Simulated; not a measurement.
Crystal: As.

```
CELL_PARAMETERS angstrom
1.82500 -5.50000 0.00000
1.82500 5.50000 0.00000
0.00000 0.00000 4.47000
ATOMIC_POSITIONS crystal
As 0.39000 0.61000 0.56000
As 0.89000 0.11000 0.94000
As 0.61000 0.39000 0.44000
As 0.11000 0.89000 0.06000
```

This isn't the form of As at room conditions, which is rhombohedral.

Base run:

* Program: an electronic-structure code
* Functional: LDA
* Potentials or basis: all-electron LAPW, scalar-relativistic
* Cutoff: 275 eV (chosen from the basis error)
* Basis error allowed: 0.002 eV/atom
* k mesh: 8 × 8 × 6
* Occupations: fermi-dirac, width 0.05 eV
* Spin: no spin polarisation

Its results: pressure -1.9 GPa; largest force 0.192 eV/Å.

Question: The run is repeated on the same cell with these changes: functional from LDA to r2SCAN. What comes out?

Answer: Pressure 1.4 GPa; largest force 0.379 eV/Å.

Wall-clock times with 4 atoms in the input: r2SCAN band structure, 1.8 min; LDA band structure, 1.8 min. They ran on 2 threads of Arm Neoverse N1. Each time covers all that its run computed. The hosts were shared, and the program was a development build.
